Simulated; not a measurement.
A plane-wave DFT run (scalar-relativistic PAW potentials unless the input names others): input and command.

```yaml
crystal:
  lattice:
    - [3.9723905776, 0.0, 0.0]
    - [0.0, 5.8317985777, 0.0]
    - [0.0, 0.0, 25.1654943037]
  atoms:
    - { symbol: O, position: [0.5, 0.9484181071, 0.2761113963] }
    - { symbol: O, position: [0.5, 0.4161994696, 0.2989515607] }
    - { symbol: Ba, position: [0.0, 0.6851745016, 0.2860397837] }
    - { symbol: Ti, position: [0.5, 0.1498348213, 0.3297520244] }
    - { symbol: O, position: [0.0, 1.0796819916, 0.3458722364] }
    - { symbol: O, position: [0.5, 0.2429875699, 0.4147371421] }
    - { symbol: O, position: [0.5, 0.7237924456, 0.4180265981] }
    - { symbol: Ba, position: [0.0, -0.0119028464, 0.446586626] }
    - { symbol: Ti, position: [0.5, 0.4836299594, 0.4579064181] }
    - { symbol: O, position: [0.0, 0.465997159, 0.4794897258] }
    - { symbol: O, position: [0.5, 0.6921157617, 0.5451753701] }
    - { symbol: O, position: [0.5, 0.169608322, 0.5453820375] }
    - { symbol: Ba, position: [0.0, 0.4344884311, 0.5789339457] }
    - { symbol: Ti, position: [0.5, -0.068606586, 0.5872170746] }
    - { symbol: O, position: [0.0, 0.9300851671, 0.6088795199] }
    - { symbol: O, position: [0.5, 0.1845935618, 0.6756894349] }
    - { symbol: O, position: [0.5, 0.6722943992, 0.675527713] }
    - { symbol: Ba, position: [0.0, -0.071141908, 0.7081047884] }
    - { symbol: Ti, position: [0.5, 0.4286691619, 0.7164397073] }
    - { symbol: O, position: [0.0, 0.4289605102, 0.7393280178] }
basis:
  ecutwfc: 420
kpoints:
  mp_grid: { grid: [1, 1, 1] }
hamiltonian:
  xc: pbe
scf:
  occupations: { method: gaussian, width: 0.05 }
  max_iter: 80
output:
  forces: true
  eigenvalues: true
efield:
  axis: 3
  dipole_correction: true
  ramp_width: 0.04
```

```bash
dft run input.yaml --threads 2 --pin off --max-ram 5120MiB --backend cpu --events-out ev --progress --plain --runs-dir out
```

Abridged log:
```
Basis set: ecut = 420 eV, 11443 PW (Γ), exchange–correlation on 54×80×360 points (8 copies of the dense FFT grid, shifted against one another)
Bands: 100, of which v1, the nominal top of the filled ones, is band 80 counted from 1 (79 counted from 0)
Symmetry: 2 space group operations
k-points: 1
SCF iter   1: F=—  HF=-40632.558765 eV  |F-HF|=—  |Δ(HF+E_count)|=         —  Δρ=1.49e-2  dr2=2.63e0  ethr=1.77e-3  p=-0.099 e·Å  D=-3.08e-2 V/Å  ΔV_dip=0.77 eV  dr2_dipole=1.82e0  V_vac-E_F(+/−)=3.82/3.04 eV  ⟨swp⟩=8.0  Hψ=474  notcnv=0  defer=1
efield: sawtooth ramp at fractional position 0.9877 (placed from the atoms, in the widest stretch of the axis that holds none; the zero of the levels goes with the place), width 0.0400; the density the first Hamiltonian is built on has a dipole p = -0.099 e·Å; the dipole correction subtracts the counter field D = -3.08e-2 V/Å, which shifts the + side's vacuum level by +0.77 eV against the − side's; the planar-averaged density in the ramp window peaks in size at 6.7e-5 e/Å³
SCF iter   2: F=—  HF=-40632.718525 eV  |F-HF|=—  |Δ(HF+E_count)|=   1.60e-1  Δρ=4.16e-2  dr2=7.81e1  ethr=1.64e-3  p=0.450 e·Å  D=1.40e-1 V/Å  ΔV_dip=-3.51 eV  dr2_dipole=7.17e1  V_vac-E_F(+/−)=1.63/5.15 eV  ⟨swp⟩=3.0  Hψ=167  notcnv=0  defer=16  recentre
SCF iter   3: F=—  HF=-40632.453295 eV  |F-HF|=—  |Δ(HF+E_count)|=   2.65e-1  Δρ=1.29e-2  dr2=2.35e0  ethr=1.64e-3  p=-0.085 e·Å  D=-2.64e-2 V/Å  ΔV_dip=0.66 eV  dr2_dipole=1.74e0  V_vac-E_F(+/−)=3.82/3.15 eV  ⟨swp⟩=3.0  Hψ=168  notcnv=0  defer=2
SCF iter   4: F=—  HF=-40632.271920 eV  |F-HF|=—  |Δ(HF+E_count)|=   1.81e-1  Δρ=1.13e-2  dr2=1.88e0  ethr=1.47e-3  p=-0.013 e·Å  D=-4.18e-3 V/Å  ΔV_dip=0.11 eV  dr2_dipole=1.43e0  V_vac-E_F(+/−)=3.55/3.44 eV  ⟨swp⟩=1.0  Hψ=115  notcnv=0  defer=4
SCF iter   5: F=—  HF=-40631.995597 eV  |F-HF|=—  |Δ(HF+E_count)|=   2.76e-1  Δρ=7.72e-3  dr2=1.24e0  ethr=1.18e-3  p=0.103 e·Å  D=3.20e-2 V/Å  ΔV_dip=-0.80 eV  dr2_dipole=1.02e0  V_vac-E_F(+/−)=3.15/3.96 eV  ⟨swp⟩=3.0  Hψ=203  notcnv=0  defer=12
SCF iter   6: F=—  HF=-40631.609320 eV  |F-HF|=—  |Δ(HF+E_count)|=   3.86e-1  Δρ=3.43e-3  dr2=4.41e-1  ethr=7.75e-4  p=0.386 e·Å  D=1.20e-1 V/Å  ΔV_dip=-3.01 eV  dr2_dipole=4.03e-1  V_vac-E_F(+/−)=2.11/5.12 eV  ⟨swp⟩=2.0  Hψ=252  notcnv=0  defer=16
SCF iter   7: F=—  HF=-40631.606217 eV  |F-HF|=—  |Δ(HF+E_count)|=   3.10e-3  Δρ=2.20e-3  dr2=1.70e-1  ethr=2.76e-4  p=0.383 e·Å  D=1.19e-1 V/Å  ΔV_dip=-2.99 eV  dr2_dipole=1.52e-1  V_vac-E_F(+/−)=2.14/5.13 eV  ⟨swp⟩=4.0  Hψ=128  notcnv=0  defer=10
SCF iter   8: F=—  HF=-40631.605334 eV  |F-HF|=—  |Δ(HF+E_count)|=   8.83e-4  Δρ=1.94e-3  dr2=1.93e-1  ethr=1.06e-4  p=0.382 e·Å  D=1.19e-1 V/Å  ΔV_dip=-2.99 eV  dr2_dipole=1.81e-1  V_vac-E_F(+/−)=2.16/5.15 eV  ⟨swp⟩=1.0  Hψ=90  notcnv=0  defer=10
   ...
SCF iter  13: F=—  HF=-40631.604507 eV  |F-HF|=—  |Δ(HF+E_count)|=   4.89e-5  Δρ=1.78e-4  dr2=1.67e-3  ethr=1.29e-7  p=0.379 e·Å  D=1.18e-1 V/Å  ΔV_dip=-2.96 eV  dr2_dipole=1.59e-3  V_vac-E_F(+/−)=2.18/5.14 eV  ⟨swp⟩=1.0  Hψ=90  notcnv=0  defer=10
SCF iter  14: F=—  HF=-40631.604495 eV  |F-HF|=—  |Δ(HF+E_count)|=   1.25e-5  Δρ=8.30e-5  dr2=3.55e-4  ethr=1.29e-7  p=0.380 e·Å  D=1.18e-1 V/Å  ΔV_dip=-2.97 eV  dr2_dipole=3.41e-4  V_vac-E_F(+/−)=2.18/5.14 eV  ⟨swp⟩=1.0  Hψ=90  notcnv=0  defer=10
SCF iter  15: F=—  HF=-40631.604490 eV  |F-HF|=—  |Δ(HF+E_count)|=   5.01e-6  Δρ=4.52e-5  dr2=1.06e-4  ethr=1.29e-7  p=0.380 e·Å  D=1.18e-1 V/Å  ΔV_dip=-2.97 eV  dr2_dipole=1.01e-4  V_vac-E_F(+/−)=2.18/5.14 eV  ⟨swp⟩=1.0  Hψ=90  notcnv=0  defer=10
SCF iter  16: F=—  HF=-40631.604496 eV  |F-HF|=—  |Δ(HF+E_count)|=   6.16e-6  Δρ=1.04e-5  dr2=5.82e-6  ethr=6.60e-8  p=0.380 e·Å  D=1.18e-1 V/Å  ΔV_dip=-2.97 eV  dr2_dipole=5.47e-6  V_vac-E_F(+/−)=2.18/5.14 eV  ⟨swp⟩=1.0  Hψ=90  notcnv=0  defer=10
SCF iter  17: F=—  HF=-40631.604195 eV  |F-HF|=—  |Δ(HF+E_count)|=   3.02e-4  Δρ=1.35e-5  dr2=9.43e-6  ethr=3.64e-9  p=0.380 e·Å  D=1.18e-1 V/Å  ΔV_dip=-2.97 eV  dr2_dipole=8.96e-6  V_vac-E_F(+/−)=2.18/5.14 eV  ⟨swp⟩=2.0  Hψ=172  notcnv=0  defer=10
SCF iter  18: F=—  HF=-40631.604195 eV  |F-HF|=—  |Δ(HF+E_count)|=   3.59e-8  Δρ=4.04e-6  dr2=6.62e-7  ethr=3.64e-9  p=0.380 e·Å  D=1.18e-1 V/Å  ΔV_dip=-2.97 eV  dr2_dipole=6.32e-7  V_vac-E_F(+/−)=2.18/5.14 eV  ⟨swp⟩=1.0  Hψ=90  notcnv=0  defer=10
SCF iter  19: F=—  HF=-40631.604195 eV  |F-HF|=—  |Δ(HF+E_count)|=   1.33e-8  Δρ=2.92e-6  dr2=4.09e-7  ethr=4.14e-10  p=0.380 e·Å  D=1.18e-1 V/Å  ΔV_dip=-2.97 eV  dr2_dipole=3.78e-7  V_vac-E_F(+/−)=2.18/5.14 eV  ⟨swp⟩=2.0  Hψ=93  notcnv=0  defer=10
SCF iter  20: F=-40631.604195 eV  HF=-40631.604195 eV  |F-HF|=1.35e-8  |Δ(HF+E_count)|=   4.13e-9  Δρ=5.48e-7  dr2=7.93e-9  ethr=6.25e-11  p=0.380 e·Å  D=1.18e-1 V/Å  ΔV_dip=-2.97 eV  dr2_dipole=6.71e-9  V_vac-E_F(+/−)=2.18/5.14 eV  ⟨swp⟩=17.0  Hψ=546  notcnv=0
WARN: efield: at this solve's end the planar-averaged density reaches 2.17e-5 e/Å³ inside the ramp window [0.9480, 0.0675] (bound 1e-5 e/Å³); the window's nearer edge stands 5.25 Å from this solve's nearest atom along the axis. Its work functions, free energy, forces, stress, dipole, levels and responses can be off, and this figure does not tell by how much. A short vacuum, a low `basis.ecutwfc` or `basis.ecutrho_ratio` and negative occupations (`scf.occupations.method`) can put density there. See the manual's quickstart, § The vacuum guard
SCF 1 converged in 20 iterations: F = -40631.604195 eV  dr2 = 7.93e-9
SCF converged after 20 iterations
Free energy (F): -40631.604195 eV
Harris-Foulkes:  -40631.604195 eV  (|F-HF|=1.35e-8)
Internal energy: -40631.585502 eV  (E = F + TS)
E sigma→0 (E₀):  -40631.594848 eV
Entropy (-TS):   -0.018693 eV (-0.935 meV/atom)
Fermi energy:    3.058001 eV
Dipole field:    D = 0.117914 V/Å  (p = 0.379894 e·Å, saw-weighted, corrected)
Work function:   Φ+ = 2.1767 eV   Φ− = 5.1448 eV
Levels:          The Fermi level and band energies are counted from a zero that moves with the ramp; work functions are not
Vacuum region:   at the solve's end the planar-averaged density reaches 2.17e-5 e/Å³ inside the ramp window [0.9480, 0.0675] (bound 1e-5 e/Å³)
--- Forces (eV/Å), atoms counted from 1 ---
  atom   1  O      0.00000000    -0.62746822     0.82009607
  atom   2  O      0.00000000     0.98772521     0.19092601
  atom   3  Ba     0.00000000     0.01156373    -0.12671611
  atom   4  Ti     0.00000000     1.65675063    -3.45558869
  atom   5  O      0.00000000    -2.09841377     2.61520338
  atom   6  O      0.00000000    -0.55546930     1.13117611
  atom   7  O      0.00000000     0.90134436     0.99867767
  atom   8  Ba     0.00000000    -0.07190088    -1.76016843
  atom   9  Ti     0.00000000     0.21040020    -4.07964670
  atom  10  O      0.00000000    -0.42891629     3.77482274
  atom  11  O      0.00000000    -0.63605748     1.11241243
  atom  12  O      0.00000000     0.59684023     1.07845206
  atom  13  Ba     0.00000000     0.04567402    -1.92167687
  atom  14  Ti     0.00000000     0.04146463    -4.04003677
  atom  15  O      0.00000000    -0.03171094     3.75010314
  atom  16  O      0.00000000    -0.54804186     1.07084855
  atom  17  O      0.00000000     0.52599791     1.06445249
  atom  18  Ba     0.00000000     0.00906697    -1.93611318
  atom  19  Ti     0.00000000     0.00580664    -3.99371521
  atom  20  O      0.00000000     0.00535579     3.70635065
```

Problem. Find the fault.

Solution. The fault is one k-point for a small cell (kpoints.mp_grid.grid: [7, 5, 1] → [1, 1, 1], the first being the value of the sound run). Setting it back cures it. The run converged all the same, with an energy at zero smearing 112 meV/atom above the reference's, largest force 4.085 eV/Å, gap on the mesh 0.11 eV, so convergence alone doesn't show that an input is right. A reference run on usual settings, whose relaxation ended at this geometry, converged, and the end of its own relaxation has largest force 0.011 eV/Å, no gap on the mesh.

The run took 4.3 s on 2 threads of Arm Neoverse V2, on a shared host, peak memory 0.57 GiB.